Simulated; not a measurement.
Runs of the program on TiSi. Symmetry: Amm2, No. 38, orthorhombic system. The conventional cell has a = 3.799 Å, b = 3.613 Å, c = 4.279 Å, α = 90.00°, β = 90.00°, γ = 90.00°. Ti (site symmetry mm2) has 8 Si at 2.62 to 2.90 Å and 4 Ti at 2.80 Å as nearest neighbours. Around Si (site symmetry mm2) lie 8 Ti at 2.62 to 2.90 Å and 4 Si at 2.80 Å. The cell comes from a database or a generator and needn't be the stable form of this composition.

```tsv
level	U	gap on the mesh (eV)	pressure (GPa)	largest force (eV/Å)
PBEsol+U	Ti d U = 4 eV	none	2.3	0.06
PBEsol+U	Ti d U = 2 eV	none	(c)	0.05
PBEsol+U	Ti d U = 5 eV	none	(a)	0.08
PBEsol+U	Ti d U = 8 eV	none	18.0	0.12
PBEsol+U	Ti d U = 3 eV	none	(d)	0.05
PBEsol+U	Ti d U = 6 eV	none	8.1	0.09
PBEsol	-	none	-4.5	(b)
```

Alike in all rows: task single point; potentials or basis all-electron LAPW, scalar-relativistic; no spin polarisation; cell as given; k mesh 7 × 10 × 10; cutoff (eV) 237; smearing fermi-dirac 0.05 eV; basis error allowed 0.001 eV/atom.

Question: Estimate the missing entries.

Answer: (a) 5.0; (b) 0.04; (c) -1.8; (d) 0.0.

Caveats: U is the effective U less J, on atomic orbitals that reach past the spheres (some runs); U without spin polarisation on a metal has little footing (some runs); the U is typed as a test and isn't derived for this compound (some runs).

A gap of «none» marks a metal or a gap under the smearing width.

Wall time of the runs with 2 atoms in the input: PBEsol single point, 29 s; PBEsol+U single point (6 runs), 35 to 46 s each. They ran on one thread of Arm Neoverse V1. Launch command: `dft run input.yaml --threads 1 --pin off --max-ram 3072MiB --backend cpu --events-out ev --progress --plain --runs-dir out`. The times give a sense of scale, and aren't a controlled comparison. The hosts were shared, so the times are rough. The program was a development build.
